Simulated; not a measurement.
What DFT gives for AlCl₃

```xyz
8
Lattice="2.9634 5.1280 0.0000 2.9634 -5.1280 0.0000 1.9295 0.0000 -5.8513" Properties=species:S:1:pos:R:3 pbc="T T T"
Cl    1.9048    1.8327   -1.3154
Cl    5.9515    1.8327   -4.5360
Cl    5.9515   -1.8327   -4.5360
Cl    1.9048   -1.8327   -1.3154
Cl    2.7653    0.0000   -4.5272
Cl    5.0909    0.0000   -1.3242
Al    2.9634   -3.4235    0.0000
Al    2.9634    3.4235    0.0000
```

Single point with PBE, no spin polarisation. Cutoff 420 eV, PAW datasets, 5×5×5 Γ-centred k mesh, fermi-dirac filling (width 0.0123 eV).

Charges: Bader charges in e: Al +2.41, Cl -0.80. In the mean Al gives up most and Cl takes most.
Electronic structure: The gap is 5.21 eV, indirect (the least direct gap found is 5.29 eV).
Forces: The largest is on Cl5 (and as large on other atoms): 0.22 eV/Å, components (0.09, 0.00, 0.20). It makes 132° with the line to a nearest neighbour, Al7 at 2.31 Å.
Band edges: Within 0.7 eV of the edges, the states project mainly on Cl p (99 %) below the gap and on Al s (53 %) and Cl p (28 %) above it.
Formation energy: -1.54 eV an atom against the elements' usual phases (free molecules for gases, crystals otherwise, with no correction for O₂ or N₂), so it is bound against them; other compounds may still compete. Relaxing would lower it.

Origin: a database entry at a rescaled volume.

Cost: the run behind this (8 atoms in its input) took 77 s of wall time on one thread (processor not recorded). The program was a development build.
